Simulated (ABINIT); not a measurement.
# TaS2: single point with PBE

Crystal: TaS2.

```
Ta S
1.0
     3.33852    0.00000    0.00000
    -1.66926    2.89124    0.00000
     0.00000    0.00000   12.55107
Ta S
2 4
Direct
  0.98191 0.98664 0.75168
  0.00020 0.00754 0.24924
  0.32466 0.66887 0.37447
  0.69341 0.35555 0.87053
  0.66326 0.33103 0.62551
  0.32071 0.64904 0.12586
```

The cell is a database's computed one.

The cell isn't the ideal one: atoms moved at random, drawn with an rms of 0.05 Å.

```yaml
Program: ABINIT 10.8.3 (patched build)
Task: single point
Functional: PBE
Potentials_or_basis: JTH PAW PBE v2.0
Cutoff: 544 eV
k_mesh: 9 × 9 × 3
Occupations: fermi-dirac, width 0.05 eV
Spin: no spin polarisation
Fine-grid_cutoff: 1088.46 eV
Exchange_and_correlation_inside_the_PAW_spheres: full angular mesh (pawxcdev 0, this build's default; the released program takes 1)
```

The pressure is 1.8 GPa and the largest force is 1.804 eV/Å. The band gap on the k mesh is none (metal or under the smearing width) and the valence electrons inside the program's atomic spheres are Ta 10.57, 10.53; S 3.60, 3.65, 3.61.

Forces on the atoms (eV/Å):
```
Ta   0.905  1.055 -1.149
Ta  -0.145 -0.619  0.326
S    0.135  0.117 -0.138
S   -0.604 -0.801  1.098
S   -0.305 -0.256  0.063
S    0.015  0.504 -0.201
```

Stress tensor (GPa, compression positive):
```
 0.24 -0.75 -0.29
-0.75  2.06 -1.77
-0.29 -1.77  3.05
```

Levels at points of the mesh, in eV from the Fermi level:
```csv
k point,band 21,band 22,band 23,band 24,band 25,band 26,band 27,band 28,band 29,band 30
"(0.00, 0.00, 0.00)",-1.53,-1.16,-1.06,-0.51,0.69,1.57,2.69,2.99,3.01,3.23
```

Run time: 11 min on 1 thread of Arm Neoverse V2 (shared host), peak memory 0.46 GiB.

The run has no spin-orbit coupling, so splittings on Ta are missing.
